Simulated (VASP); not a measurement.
The system is CuPd (Skaergaardite).

```
CELL_PARAMETERS angstrom
2.98800 0.00000 0.00000
0.00000 2.98800 0.00000
0.00000 0.00000 2.98800
ATOMIC_POSITIONS crystal
Cu 0.00000 0.00000 0.00000
Pd 0.50000 0.50000 0.50000
```

- Program: VASP 6.6.1
- Task: relaxation of cell and atoms
- Functional: PBEsol
- Potentials or basis: VASP PAW PBE potentials, release 64 (Cu, Pd)
- Cutoff: 600 eV
- k mesh: 12 × 12 × 12
- Occupations: methfessel-paxton, width 0.1 eV
- Spin: no spin polarisation

At the start: pressure -4.6 GPa; volume 13.34 Å³/atom.

Task: How do energy, volume and symmetry change on relaxing?

Result: Over 3 steps the energy falls by 4.9 meV/atom and the volume is 13.01 Å³/atom (-2.5 %); space group Pm-3m (No. 221, to 0.05 Å).

Step by step:
| step | energy change (eV) | largest force (eV/Å) | pressure (GPa) | volume (Å³) |
| --- | --- | --- | --- | --- |
| 1 | 0.0000 | 0.0000 | -4.60 | 26.68 |
| 2 | 0.0043 | 0.0000 | 5.90 | 25.23 |
| 3 | -0.0097 | 0.0000 | -0.02 | 26.01 |

Final structure:
```
Cu Pd
1.0
     2.96288    0.00000    0.00000
     0.00000    2.96288    0.00000
     0.00000    0.00000    2.96288
Cu Pd
1 1
Direct
  0.00000 0.00000 0.00000
  0.50000 0.50000 0.50000
```

Caveat: the PAW data sets were made with another functional, which shifts forces and pressure a little.

The PBEsol cell relaxation behind this (2 atoms in its input) took 22 s of wall time on one MPI rank of Intel Xeon 6975P-C (Granite Rapids). Command: `mpirun -np 1 vasp_std > vasp.out`. The host was shared, so the time is rough.
